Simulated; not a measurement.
## A point defect in CsCl

All numbers below come from an electronic-structure code, DFT PBE, scalar-relativistic, plane waves, PAW. Settings: 420 eV cutoff, 2×2×2 k-mesh, Gaussian smearing of 0.01 eV, collinear spin in charge +1, -1 alone.

Host crystal, relaxed:

```
Cs Cl
1.0
     4.20293    0.00000    0.00000
     0.00000    4.20293    0.00000
     0.00000    0.00000    4.20293
Cs Cl
1 1
Cartesian
  0.0000 0.0000 0.0000
  2.1015 2.1015 2.1015
```

Supercell of 32 atoms, rows in host cell vectors: 2 2 0; 2 0 -2; 0 2 -2. Atoms relax at the host's cell, keeping the symmetry that the supercell leaves at the site. The cell is small, so energies carry finite-size errors of tenths of an eV. The host's Kohn–Sham gap is 5.02 eV. Atoms are taken from and returned to the elements' standard states. Charged cells are corrected for image charges with the computed static dielectric tensor (mean 10.2) and aligned with the host's potential at far atoms (alignment terms reach 0.20 eV; the program doubts the alignment in some charges, where it is up to 0.11 eV). No band-filling term is added, and the Fermi level counts from the host's valence band top.

Spin-orbit coupling is left out, which matters for the bands and energies of heavy elements.

The defect is a foreign atom on a Cl site at (0.500, 0.500, 0.500) of the host cell.

```tsv
charge	E_f at the valence band top (eV)	over the neutral state (eV)	moment (μB)	largest move (Å)	atoms near the site
+1	1.10	-0.01	1.00	0.17	8 Cs at 3.81 Å
0	1.12	0.00	0.00	0.12	8 Cs at 3.76 Å
-1	6.68	5.56	0.25	0.12	8 Cs at 3.76 Å
```

Among the charges computed the stable one is +1 at the valence band top, changing to 0 at 0.01 eV. In charge -1 the extra carrier would gain by moving to a band edge of the host, so it isn't bound in the gap. In charge +1, -1 the cell has partly filled bands: a level of the defect may be part filled, the carrier may sit in the host's bands, or levels may cross between the k points, so transitions that involve it are doubtful. Fractional moments come from partly filled bands of the small cell.

(1) Which element is it? Judge by the nearest distance in charge 0 and covalent radii.
A. Re
B. Sc
C. I
D. C
E. Ti

## Answers

(1) C. The nearest neighbour is Cs at 3.76 Å, and the summed covalent radii with Cs are 3.20 Å for C, 3.83 Å for I, 3.95 Å for Re, 4.14 Å for Sc, 4.04 Å for Ti, so I fits best. Bonds can miss such sums by a tenth of an ångström or more.

Time and hardware: 7 of the runs behind this took 4.6 s to 6.4 min of wall time each (median 13 s), on 1 to 4 threads of Arm Neoverse N1 or Intel Xeon at 2.8 GHz (Skylake/Cascade Lake), where recorded. For example: PBE single point, 7.7 s on 4 threads; PBE relaxation (3 runs), 92 s to 6.4 min each on 4 threads. Launch command of the longest: `dft run input.yaml --threads 4 --pin off --max-ram 6144MiB --backend cpu --events-out ev --progress --plain --runs-dir out`. Each time covers all that its run computed. Some machines were shared, and the program was a development build.
